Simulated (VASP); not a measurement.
The system is In2Au.

```
Au In
1.0
     0.00000    3.25100    3.25100
     3.25100    0.00000    3.25100
     3.25100    3.25100    0.00000
Au In
1 2
Direct
  0.00000 0.00000 0.00000
  0.75000 0.75000 0.75000
  0.25000 0.25000 0.25000
```

```yaml
Program: VASP 6.6.1
Task: relaxation of cell and atoms
Functional: optPBE-vdW
Potentials_or_basis: VASP PAW PBE potentials, release 64 (Au, In_d)
Cutoff: 600 eV
k_mesh: 7 × 7 × 7
Occupations: fermi-dirac, width 0.05 eV
Spin: no spin polarisation
```

At the start: pressure 7.7 GPa; volume 22.91 Å³/atom.

Where does the relaxation end?

Over 3 steps the energy falls by 60.4 meV/atom and the volume is 25.67 Å³/atom (+12.1 %); space group Fm-3m (No. 225, to 0.05 Å).

The path:
| step | energy change (eV) | largest force (eV/Å) | pressure (GPa) | volume (Å³) |
| --- | --- | --- | --- | --- |
| 1 | 0.0000 | 0.0000 | 7.68 | 68.72 |
| 2 | -0.1615 | 0.0000 | -2.06 | 80.24 |
| 3 | -0.1811 | 0.0000 | -0.11 | 77.01 |

Final structure:
```
CELL_PARAMETERS angstrom
0.00000 3.37675 3.37675
3.37675 0.00000 3.37675
3.37675 3.37675 0.00000
ATOMIC_POSITIONS crystal
Au 0.00000 0.00000 0.00000
In 0.75000 0.75000 0.75000
In 0.25000 0.25000 0.25000
```

Caveat: the PAW data sets were made with another functional, which shifts forces and pressure a little; the volume moved by +12 % from the deposited cell, more than functionals usually miss.

Cost: the optPBE-vdW cell relaxation behind this (3 atoms in its input) took 5.5 min on one MPI rank of Intel Xeon 6975P-C (Granite Rapids). Launch command: `mpirun -np 1 vasp_std > vasp.out`. The host was shared, so the time is rough.
